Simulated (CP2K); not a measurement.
GaN:

```
Ga N
1.0
     3.01968    0.00000    0.00000
     1.50984    2.61512    0.00000
     1.50984    0.87171    2.46556
Ga N
1 1
Direct
  0.00000 0.00000 0.00000
  0.50000 0.50000 0.50000
```

Measurements of this composition are mostly on another form, of space group No. 186.

Base run:

| Property | Result |
| --- | --- |
| Program | CP2K 2026.2 |
| Functional | PBEsol |
| Potentials or basis | POTENTIAL_UZH Ga GTH-PBE-q13, N GTH-PBE-q5; TZVP-MOLOPT-PBE-GTH basis |
| Density cutoff | 6123 eV |
| k mesh | 11 × 11 × 11 |
| Occupations | gaussian, width 0.1 eV |
| Spin | no spin polarisation |

Its results: band gap on the k mesh 0.32 eV, indirect (least direct gap 2.32 eV); pressure -4.0 GPa.

Task: The run is repeated on the same cell with these changes: functional from PBEsol to PBE; occupations from gaussian, width 0.1 eV to gaussian, width 0.05 eV. What comes out?

Result: Band gap on the k mesh 0.47 eV, indirect (least direct gap 2.37 eV); pressure 2.3 GPa.

Caveats: an odd mesh through Γ misses points on the zone boundary, where band edges often lie; the basis of atomic orbitals isn't converged, which shifts pressures, moduli and gaps; the potentials were made for another functional, which shifts forces and pressure (some runs); the run breaks the cell's symmetry a little (some runs).

Wall times with 2 atoms in the input: PBEsol single point, 1.9 min; PBE single point, 2.3 min. They ran on one thread of Arm Neoverse V2. Launch command: `OMP_NUM_THREADS=1 cp2k.psmp -i gan_scf.inp -o gan_scf.out`. This isn't a like-for-like benchmark. The hosts were shared with other jobs, which can slow a run.
